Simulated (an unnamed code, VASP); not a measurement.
# FeO (Wuestite), level by level in two programs

```
Fe O
1.0
     0.00000    2.18376    2.18376
     2.18376    0.00000    2.18376
     2.18376    2.18376    0.00000
Fe O
1 1
Direct
  0.00000 0.00000 0.00000
  0.50000 0.50000 0.50000
```

Change from the starting cell: volume scaled by 1.04.

Single points on this cell with VASP 6.6.1 and the unnamed code. Each row is one pair of runs. Alike in all rows: spin: collinear, ferromagnetic start; k mesh: 11 × 11 × 11; smearing: fermi-dirac, width 0.05 eV; VASP's potentials, cutoff: VASP PAW PBE potentials, release 64 (Fe, O), 520 eV.

```csv
level,"unnamed code's potentials, cutoff","gap on the k mesh at the Fermi level (eV), VASP","gap on the k mesh at the Fermi level (eV), the unnamed code","pressure (GPa), VASP","pressure (GPa), the unnamed code","net moment per atom (μB), VASP","net moment per atom (μB), the unnamed code"
PBE,"unnamed-code PAW, 420 eV",none,none,-6.8,-6.8,2.00,2.00
PBE,"unnamed-code PAW earlier set, 930 eV",none,none,-6.8,-6.9,2.00,2.00
PBE,"PseudoDojo stringent (PBE files), 1605 eV",none,none,-6.8,-7.5,2.00,2.00
PBEsol,"unnamed-code PAW, 420 eV",none,none,-14.4,-14.6,2.00,2.00
```

Pressure (GPa): the two programs differ by at most 0.7; net moment per atom (μB): the two programs differ by at most 0.

A gap of «none» marks a metal or a gap that the smearing closes.

Caveats: a cell with one magnetic atom can't hold antiferromagnetic order, which such compounds often take (some rows); semilocal functionals often make such compounds metallic where correlation or magnetic order opens a gap, which also shifts bond lengths (some rows); the PAW data sets were made with another functional, which shifts forces and pressure a little (VASP); the pressure holds a Pulay correction of +0.6 GPa for the finite cutoff (unnamed code); the PAW data sets come from PBE, with cores solved anew for the run's functional, which leaves a small shift of forces and pressure (unnamed code).

Wall times: PBEsol single point in the unnamed code, 4.8 s on one thread; PBE single point in the unnamed code (3 runs), 3.4 to 5.8 s each on 1 to 2 threads. They ran on various AMD EPYC, Arm Neoverse and Intel Xeon processors. The times give a sense of scale, and aren't a controlled comparison. The hosts were shared, so the times are rough. The unnamed code was a development build.
